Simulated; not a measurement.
# Debugging a calculation of Cu3Sn

Intended: Cu3Sn, PBE, plane waves and PAW. The input:

```yaml
crystal:
  lattice:
    - [4.32, 0.0, 0.0]
    - [0.0, 5.49, 0.0]
    - [0.0, 0.0, 4.74]
  atoms:
    - { symbol: Cu, position: [0.5, 0.0, 0.333] }
    - { symbol: Cu, position: [0.0, 0.5, 0.667] }
    - { symbol: Cu, position: [0.0, 0.25, 0.167] }
    - { symbol: Cu, position: [0.0, 0.75, 0.167] }
    - { symbol: Cu, position: [0.5, 0.75, 0.833] }
    - { symbol: Cu, position: [0.5, 0.25, 0.833] }
    - { symbol: Sn, position: [0.0, 0.0, 0.667] }
    - { symbol: Sn, position: [0.5, 0.5, 0.333] }
basis:
  ecutwfc: 130
kpoints:
  mp_grid: { grid: [8, 8, 8] }
hamiltonian:
  xc: pbe
scf:
  occupations: { method: gaussian, width: 0.1 }
  max_iter: 52
output:
  forces: true
  stress: true
  eigenvalues: true
```

Command:

```bash
dft run input.yaml --threads 2 --pin off --max-ram 5120MiB --backend cpu --events-out ev --progress --plain --runs-dir out
```

Output, shortened (HF is the Harris–Foulkes energy, dr2 the density residual in eV):

```text
Warning: basis.ecutwfc = 130 eV is below the records' recommended 420 eV, and the density's cutoff is lower with it unless basis.ecutrho_ratio is high enough to keep the records' density cutoff: compare with a run at a higher cutoff
Pseudopotential: Cu, paw, valence charge 19, recommended cutoff 420 eV (normal)
Pseudopotential: Sn, paw, valence charge 14, recommended cutoff 420 eV (normal)
Crystal: 8 atoms, lattice volume = 112.418 Å³
Basis set: ecut = 130 eV, 367 PW (Γ), exchange–correlation on 36×48×36 points (8 copies of the dense FFT grid, shifted against one another)
Bands: 86, of which v1, the nominal top of the filled ones, is band 71 counted from 1 (70 counted from 0)
Symmetry: 8 space group operations
Space group: Pmmn (ITA 59), of the structure as read, at distance tolerance 4.8e-5 Å
k-points: 125 of 512
Initial density: superposition of atomic densities, corrected by the library's trained network
SCF iter   1: HF=-50955.339927 eV  Δρ=1.18e0  dr2=7.43e2
SCF iter   2: HF=-50689.020708 eV  Δρ=6.80e-1  dr2=3.04e2
SCF iter   3: HF=-50530.832087 eV  Δρ=2.23e-1  dr2=3.50e1
SCF iter   4: HF=-50513.902346 eV  Δρ=5.51e-2  dr2=2.75e0
   ...
SCF iter   9: HF=-50512.865103 eV  Δρ=6.30e-5  dr2=3.16e-6
SCF iter  10: HF=-50512.865105 eV  Δρ=1.75e-5  dr2=2.84e-7
SCF iter  11: F=-50512.865105 eV  HF=-50512.865105 eV  Δρ=2.03e-6  dr2=3.32e-9
SCF 1 converged in 11 iterations: F = -50512.865105 eV  dr2 = 3.32e-9
SCF converged after 11 iterations
Free energy (F): -50512.865105 eV
E sigma→0 (E₀):  -50512.858656 eV
Entropy (-TS):   -0.012897 eV (-1.612 meV/atom)
Fermi energy:    16.460539 eV
--- Forces (eV/Å), atoms counted from 1 ---
  atom   1  Cu     0.00000000     0.00000000    -0.14798720
  atom   2  Cu     0.00000000     0.00000000     0.14798720
  atom   3  Cu     0.00000000     0.22476386    -0.42436516
  atom   4  Cu     0.00000000    -0.22476386    -0.42436516
  atom   5  Cu     0.00000000     0.22476386     0.42436516
  atom   6  Cu     0.00000000    -0.22476386     0.42436516
  atom   7  Sn     0.00000000     0.00000000     0.35972565
  atom   8  Sn     0.00000000     0.00000000    -0.35972565
--- Stress (GPa, compression-positive) ---
      153.534940       0.000000       0.000000
        0.000000     178.820863       0.000000
        0.000000       0.000000     160.653653
  P = ⅓ Tr σ = 164.3365 GPa (1643.365 kbar)
```

Task: The run finished without an error. What is wrong all the same?

Result: The fault is a cutoff far under the potentials' need. The plane waves can't represent the pseudo-wavefunctions. The cure is the recommended cutoff.

Fix (which also takes the iteration limit of the reference run):

```diff
 basis:
-  ecutwfc: 130
+  ecutwfc: 420
 scf:
-  max_iter: 52
```

Result of the mended run: a pressure of 4.55 GPa, a largest force of 0.536 eV/Å, no gap. The faulty run's energy lay 161 eV per atom higher.

The mended run took 90 s on 2 threads of Intel(R) Xeon(R) Processor @ 2.50GHz (Skylake/Cascade Lake), with other jobs on the host, peak memory 1.1 GiB.